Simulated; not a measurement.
**TiCo: the effect of functional**

TiCo:

```
Co Ti
1.0
     2.98611    0.00000    0.00000
     0.00000    2.98611    0.00000
     0.00000    0.00000    2.98611
Co Ti
1 1
Direct
  0.50000 0.50000 0.50000
  0.00000 0.00000 0.00000
```

The cell comes from a database or a generator and needn't be the stable form of this composition.

Alike in all runs:

- Program: an electronic-structure code
- Task: band structure
- Potentials or basis: all-electron LAPW, scalar-relativistic
- Basis error allowed: 0.001 eV/atom
- k mesh: 9 × 9 × 9
- Occupations: fermi-dirac, width 0.05 eV
- Spin: collinear spin, ferromagnetic start
- Starting moments: [2.0, 1.0] μB

Question: One run gave: pressure -8.1 GPa; moment 0.73 μB. Which functional did it use?
A. PBEsol
B. r2SCAN
C. LDA

Answer: A.

```csv
functional,cutoff,pressure (GPa),moment (μB)
PBEsol,279 eV (chosen from the basis error),-8.1,0.73
LDA,278 eV (chosen from the basis error),-14.7,0.49
r2SCAN,279 eV (chosen from the basis error),0.7,0.87
```

Caveats: the starting moments weren't kept (some runs).

Runs at the PBE level aren't shown here.

Wall-clock times with 2 atoms in the input: LDA band structure, 13 s; PBEsol band structure, 14 s; r2SCAN band structure, 40 s. They ran on 2 threads of Arm Neoverse V1. This isn't a like-for-like benchmark. The hosts were shared, so the times are rough. The program was a development build.
